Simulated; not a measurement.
The calculation used an electronic-structure code, DFT, PBE, PAW with the program's default frozen-core files, scalar-relativistic.

Fixed geometries (conventional cell, sites, source; prototypes and MP cells may be hypothetical) and settings:

SrTe: Fm-3m, a = 6.71 Å, b = 6.71 Å, c = 6.71 Å, α = 90.00°, β = 90.00°, γ = 90.00°; Sr 4a (0.000 0.000 0.000), Te 4b (0.500 0.000 0.000); MP-relaxed cell mp-1958; 7×7×7 k mesh, smearing 0.01 eV, no spin
GdTe: Fm-3m, a = 6.23 Å, b = 6.23 Å, c = 6.23 Å, α = 90.00°, β = 90.00°, γ = 90.00°; Gd 4a (0.000 0.000 0.000), Te 4b (0.500 0.000 0.000); MP-relaxed cell mp-574283; 9×9×9 k mesh, smearing 0.05 eV, cell moment 6.8 μB from parallel starts
LaTe: Fm-3m, a = 6.42 Å, b = 6.42 Å, c = 6.42 Å, α = 90.00°, β = 90.00°, γ = 90.00°; La 4a (0.000 0.000 0.000), Te 4b (0.500 0.000 0.000); COD 1537884, reported; 10×10×10 k mesh, smearing 0.08 eV, no spin
EuTe: Fm-3m, a = 6.58 Å, b = 6.58 Å, c = 6.58 Å, α = 90.00°, β = 90.00°, γ = 90.00°; Eu 4a (0.000 0.000 0.000), Te 4b (0.500 0.000 0.000); COD 9008635, reported; 10×10×10 k mesh, smearing 0.05 eV, cell moment 7.0 μB from parallel starts
BeTe: Fm-3m, a = 5.36 Å, b = 5.36 Å, c = 5.36 Å, α = 90.00°, β = 90.00°, γ = 90.00°; Be 4a (0.000 0.000 0.000), Te 4b (0.500 0.000 0.000); rocksalt type, relaxed by us; 13×13×13 k mesh, smearing 0.05 eV, no spin
TePb: Fm-3m, a = 6.45 Å, b = 6.45 Å, c = 6.45 Å, α = 90.00°, β = 90.00°, γ = 90.00°; Te 4b (0.500 0.000 0.000), Pb 4a (0.000 0.000 0.000); COD 9008696, reported; 11×11×11 k mesh, smearing 0.08 eV, no spin
SnTe: Fm-3m, a = 6.31 Å, b = 6.31 Å, c = 6.31 Å, α = 90.00°, β = 90.00°, γ = 90.00°; Sn 4a (0.000 0.000 0.000), Te 4b (0.500 0.000 0.000); COD 9008726, reported; 11×11×11 k mesh, smearing 0.08 eV, no spin

Semilocal functionals without a Hubbard term describe localised f shells poorly; where the shell is localised, the real material differs.

Semilocal functionals give too small gaps and can close them; gaps under 0.4 eV may also close off the mesh.

No spin–orbit coupling, which matters for the heavy atoms here.

The table gives the Bader charge on Te.

```
    compound   charge      gap
SrTe (Fm-3m)  -1.44 e  1.78 eV
GdTe (Fm-3m)  -1.42 e     none
LaTe (Fm-3m)  -1.39 e     none
EuTe (Fm-3m)  -1.36 e     none
BeTe (Fm-3m)  -1.30 e     none
TePb (Fm-3m)  -0.69 e  0.72 eV
SnTe (Fm-3m)  -0.64 e  0.08 eV
```

Run times: 7 timed runs behind this (inputs of 2 atoms) took 9.7 to 34 s of wall time each (median 17 s), on one thread of Intel Xeon Platinum 8259CL (Skylake/Cascade Lake), where recorded. Launch command of the longest: `dft run input.yaml --threads 1 --pin off --max-ram 3072MiB --backend cpu --events-out ev --progress --plain --runs-dir out`. Some hosts were shared, so the times are rough. The program was a development build.
